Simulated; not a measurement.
Crystal: SiO2.

```
Si O
1.0
    -5.10850    3.97895    2.47825
     5.10850   -3.97895    2.47825
     5.10850    3.97895   -2.47825
Si O
4 8
Direct
  0.14340 0.89817 0.04157
  0.85660 0.10183 0.95843
  0.14340 0.60183 0.74523
  0.85660 0.39817 0.25477
  0.90569 0.90569 0.00000
  0.90569 0.40569 0.50000
  0.03390 0.70843 0.82547
  0.88296 0.20843 0.17453
  0.12464 0.73590 0.23008
  0.50582 0.89456 0.76992
  0.12464 0.39456 0.88874
  0.50582 0.23590 0.11126
```

* Program: an electronic-structure code
* Task: relaxation of cell and atoms
* Functional: PBE
* Potentials or basis: built-in PAW
* Cutoff: 420 eV (not typed: the program's choice for these potentials)
* k mesh: 6 × 6 × 6
* Occupations: fermi-dirac, width 0.05 eV
* Spin: no spin polarisation

At the start: volume 16.79 Å³/atom.

Task: Where does the relaxation end?

Result: It ends after 15 steps and the volume is 18.40 Å³/atom (+9.6 %); space group Ima2 (No. 46, to 0.05 Å).

Step by step:
| step | energy change (eV) | largest force (eV/Å) | volume (Å³) |
| --- | --- | --- | --- |
| 1 | 0.0000 | 0.4097 | 201.50 |
| 2 | -0.0399 | 0.2444 | 204.58 |
| 3 | -0.0690 | 0.1934 | 210.30 |
| 4 | -0.0870 | 0.0495 | 214.08 |
| 5 | -0.0852 | 0.0507 | 215.53 |
| 6 | -0.0869 | 0.0084 | 215.15 |
| 7 | -0.1533 | 0.0078 | 215.15 |
| 8 | -0.1565 | 0.0138 | 219.08 |
| 9 | -0.1547 | 0.0036 | 219.83 |
| 10 | -0.1723 | 0.0037 | 219.83 |
| 11 | -0.1716 | 0.0029 | 220.61 |
| 12 | -0.1715 | 0.0233 | 220.71 |
| 13 | -0.1714 | 0.0179 | 220.76 |
| 14 | -0.1714 | 0.0002 | 220.75 |
| 15 | -0.1744 | 0.0005 | 220.75 |

Final structure:
```
Si O
1.0
    -4.97116    4.30380    2.57943
     4.97116   -4.30380    2.57943
     4.97116    4.30380   -2.57943
Si O
4 8
Direct
  0.14944 0.90683 0.05698
  0.84985 0.09245 0.94302
  0.14944 0.59245 0.74261
  0.84985 0.40683 0.25739
  0.94044 0.94044 0.00000
  0.94044 0.44044 0.50000
  0.07486 0.72717 0.84769
  0.87947 0.22717 0.15231
  0.07426 0.72911 0.22568
  0.50343 0.84858 0.77432
  0.07426 0.34858 0.84515
  0.50343 0.22911 0.15485
```

Caveat: the plane-wave basis is chosen anew once the cell has moved, so the energies of steps on either side of that aren't comparable; the pressure holds a Pulay correction of +0.4 GPa for the finite cutoff.

Time and hardware: the PBE cell relaxation behind this (12 atoms in its input) took 2.6 min (wall time) on 4 threads of Arm Neoverse V2, with a peak memory of 0.82 GiB. Command: `dft run input.yaml --threads 4 --pin off --max-ram 11264MiB --backend cpu --events-out ev --progress --plain --runs-dir out`. The host was shared, so the time is rough. The program was a development build.
